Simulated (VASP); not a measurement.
# BaFeO3 (Pm-3m) in VASP: a series of runs, part 3 of 4

VASP 6.6.1.

### Step 5. Core levels, PBEsol, collinear spin, ferromagnetic start

File INCAR:

```
PREC = Accurate
ENCUT = 520
EDIFF = 1E-7
ISMEAR = 0
SIGMA = 0.02
LREAL = False
LASPH = True
NELM = 150
ALGO = Normal
ISIF = 2
LWAVE = False
LCHARG = False
ISPIN = 2
MAGMOM = 0 3 0 0 0
LORBIT = 11
LMAXMIX = 4
GGA = PS
ICORELEVEL = 1
```

File KPOINTS:

```
regular mesh
0
Gamma
  7 7 7
```

File POSCAR:

```
BaFeO3
1.0
    4.0200000000      0.0000000000      0.0000000000
    0.0000000000      4.0200000000      0.0000000000
    0.0000000000      0.0000000000      4.0200000000
Ba Fe O
1 1 3
Direct
    0.0000000000      0.0000000000      0.0000000000
    0.5000000000      0.5000000000      0.5000000000
    0.5000000000      0.0000000000      0.5000000000
    0.0000000000      0.5000000000      0.5000000000
    0.5000000000      0.5000000000      0.0000000000
```

Potentials or basis: VASP PAW PBE potentials, release 64 (Ba_sv, Fe, O).

The run is started by

```
$ cat potpaw_PBE.64/Ba_sv/POTCAR potpaw_PBE.64/Fe/POTCAR potpaw_PBE.64/O/POTCAR > POTCAR
$ mpirun -np 1 vasp_std > vasp.out
```

OUTCAR:

```text
PREC = Accurate
   ENCUT = 520
   EDIFF = 1E-7
   ISMEAR = 0
   LREAL = False
   LASPH = True
   NELM = 150
   ISIF = 2
   ISPIN = 2
   LORBIT = 11
   GGA = PS

 ion  position               nearest neighbor table
   1  0.000  0.000  0.000-   3 2.84   4 2.84   5 2.84   3 2.84   4 2.84   4 2.84   5 2.84   4 2.84
                             3 2.84   5 2.84   3 2.84   5 2.84   2 3.48   2 3.48   2 3.48   2 3.48
   2  0.500  0.500  0.500-   3 2.01   4 2.01   5 2.01   5 2.01   3 2.01   4 2.01   1 3.48   1 3.48
                             1 3.48   1 3.48   1 3.48   1 3.48   1 3.48   1 3.48
   3  0.500  0.000  0.500-   2 2.01   2 2.01   1 2.84   1 2.84   1 2.84   1 2.84
   4  0.000  0.500  0.500-   2 2.01   2 2.01   1 2.84   1 2.84   1 2.84   1 2.84
   5  0.500  0.500  0.000-   2 2.01   2 2.01   1 2.84   1 2.84   1 2.84   1 2.84

  LATTYP: Found a simple cubic cell.
 ALAT       =     4.0200000000

  Lattice vectors:

 A1 = (   4.0200000000,   0.0000000000,   0.0000000000)
 A2 = (   0.0000000000,   4.0200000000,   0.0000000000)
 A3 = (   0.0000000000,   0.0000000000,   4.0200000000)

Analysis of symmetry for initial positions (statically):
=====================================================================
 Subroutine PRICEL returns:
 Original cell was already a primitive cell.

 Routine SETGRP: Setting up the symmetry group for a
 simple cubic supercell.

 Subroutine GETGRP returns: Found 48 space group operations
 (whereof 48 operations were pure point group operations)
 out of a pool of 48 trial point group operations.

The static configuration has the point symmetry O_h .

Analysis of symmetry for dynamics (positions and initial velocities):
=====================================================================
 Subroutine PRICEL returns:
 Original cell was already a primitive cell.

 Routine SETGRP: Setting up the symmetry group for a
 simple cubic supercell.

 Subroutine GETGRP returns: Found 48 space group operations
 (whereof 48 operations were pure point group operations)
[... 192 lines left out ...]
      6      -7.5582      1.00000
[... 262 lines left out ...]
 k-point    11 :       0.1429    0.1429    0.1429
  band No.  band energies     occupation
      1     -22.3094      1.00000
      2     -14.9413      1.00000
      3     -14.0187      1.00000
      4     -14.0187      1.00000
      5      -7.5522      1.00000
      6      -7.5522      1.00000
      7      -7.2553      1.00000
      8      -1.7742      1.00000
      9      -1.7177      1.00000
     10      -1.7177      1.00000

 Fermi energy:         2.7374265209

 spin component 2

 k-point     1 :       0.0000    0.0000    0.0000
  band No.  band energies     occupation
      1     -22.3513      1.00000
      2     -14.6430      1.00000
      3     -13.5911      1.00000
      4     -13.5911      1.00000
      5      -7.5277      1.00000
      6      -7.5277      1.00000
[... 529 lines left out ...]
     23       9.2809      0.00000
     24       9.2809      0.00000

------------------------ aborting loop because EDIFF is reached ----------------------------------------

  FORCE on cell =-STRESS in cart. coord.  units (eV):
  Direction    XX          YY          ZZ          XY          YZ          ZX
  --------------------------------------------------------------------------------------
  -------------------------------------------------------------------------------------
  Total       -4.2741717     -4.2741717     -4.2741717     -0.0000000     -0.0000000     -0.0000000
  in kB     -105.4106238   -105.4106238   -105.4106238     -0.0000000     -0.0000000     -0.0000000
  external PRESSURE =    -105.4106238 kB  Pullay stress =       0.0000000 kB

 VOLUME and BASIS-vectors are now :
 -----------------------------------------------------------------------------
  energy-cutoff  :      520.00
  volume of cell :       64.96
      direct lattice vectors                 reciprocal lattice vectors
     4.020000000  0.000000000  0.000000000     0.248756219  0.000000000  0.000000000
     0.000000000  4.020000000  0.000000000     0.000000000  0.248756219  0.000000000
     0.000000000  0.000000000  4.020000000     0.000000000  0.000000000  0.248756219

 POSITION                                       TOTAL-FORCE (eV/Angst)
 -----------------------------------------------------------------------------------
      0.00000      0.00000      0.00000         0.000000      0.000000      0.000000
      2.01000      2.01000      2.01000         0.000000      0.000000      0.000000
      2.01000      0.00000      2.01000         0.000000      0.000000      0.000000
      0.00000      2.01000      2.01000         0.000000      0.000000      0.000000
      2.01000      2.01000      0.00000         0.000000      0.000000      0.000000
 -----------------------------------------------------------------------------------
    total drift:                                0.000000      0.000000     -0.000000

  FREE ENERGIE OF THE ION-ELECTRON SYSTEM (eV)
  ---------------------------------------------------
  free  energy   TOTEN  =       -36.2905389314 eV

  energy  without entropy=      -36.2902453108  energy(sigma->0) =      -36.29039212

 total charge

# of ion       s       p       d       tot
------------------------------------------
    1        2.000   5.626   0.311   7.938
    2        0.371   0.542   5.900   6.813
    3        1.564   3.353   0.000   4.916
    4        1.564   3.353   0.000   4.916
    5        1.564   3.353   0.000   4.916
--------------------------------------------------
tot          7.063  16.226   6.211  29.500

 magnetization (x)

# of ion       s       p       d       tot
------------------------------------------
    1        0.001   0.010   0.005   0.016
    2        0.021   0.018   3.091   3.130
    3        0.011   0.167   0.000   0.178
    4        0.011   0.167   0.000   0.178
    5        0.011   0.167   0.000   0.178
--------------------------------------------------
tot          0.055   0.529   3.096   3.680
```

OSZICAR:

```text
N       E                     dE             d eps       ncg     rms          rms(c)
DAV:   1     0.323273850776E+03    0.32327E+03   -0.17580E+04  1920   0.153E+03
DAV:   2    -0.149716051223E+02   -0.33825E+03   -0.31509E+03  2264   0.369E+02
[... 11 lines left out ...]
DAV:  14    -0.362905322108E+02   -0.86608E-05   -0.11017E-04  2832   0.189E-01    0.588E-02
DAV:  15    -0.362905542892E+02   -0.22078E-04   -0.18407E-05  3032   0.856E-02    0.558E-02
DAV:  16    -0.362905401191E+02    0.14170E-04   -0.21816E-05  2584   0.121E-01    0.150E-02
DAV:  17    -0.362905390341E+02    0.10850E-05   -0.39102E-06  2888   0.333E-02    0.378E-03
DAV:  18    -0.362905389337E+02    0.10038E-06   -0.55885E-07  2400   0.829E-03    0.232E-03
DAV:  19    -0.362905389314E+02    0.22937E-08   -0.54070E-08  1304   0.520E-03
   1 F= -.36290539E+02 E0= -.36290392E+02  d E =-.293621E-03  mag=     3.8723
```

stdout:

```text
POSCAR found type information on POSCAR BaFeO
 POSCAR found :  3 types and       5 ions
 scaLAPACK will be used
 -----------------------------------------------------------------------------
|                                                                             |
|                                                                             |
|     You enforced a specific xc type in the INCAR file but a different       |
|     I HOPE YOU KNOW WHAT YOU ARE DOING!                                     |
|                                                                             |
 -----------------------------------------------------------------------------

 LDA part: xc-table for (Slater+PW92), standard interpolation
 POSCAR, INCAR and KPOINTS ok, starting setup
 FFT: planning ... GRIDC
 FFT: planning ... GRID_SOFT
 FFT: planning ... GRID
 WAVECAR not read
 entering main loop
```

Wall time 90 s (1 thread of Intel Xeon Platinum 8559C (Emerald Rapids), shared host); peak memory 0.21 GiB.

Results:

| Item | Value |
| --- | --- |
| Free energy | -36.2905 eV |
| Pressure | -10.5 GPa |
| Band gap on the k mesh | none (metal or under the smearing width) |
| Net moment | 3.87 μB per cell |
| Site moments | Ba +0.02; Fe +3.13; O +0.18 μB |
| Valence electrons inside the program's atomic spheres | Ba 7.94; Fe 6.81; O 4.92 |

Core levels (eV, on the scale of the bands):
```tsv
atom	levels
1 Ba	1s -37237.8, 2s -5875.3, 2p -5266.5, 3s -1230.9, 3p -1035.8, 3d -752.8, 4s -232.0, 4p -169.1, 4d -77.8
2 Fe	1s -6991.7, 2s -812.7, 2p -691.5, 3s -85.8, 3p -51.8
3 O	1s -502.6
4 O	1s -502.6
5 O	1s -502.6
```

Caveat: the PAW data sets were made with another functional, which shifts forces and pressure a little; a cell with one magnetic atom can't hold antiferromagnetic order, which such compounds often take; semilocal functionals often make such compounds metallic where correlation or magnetic order opens a gap, which also shifts bond lengths. The run has no spin-orbit coupling, so splittings on Ba are missing.

[end of part 3 of 4]
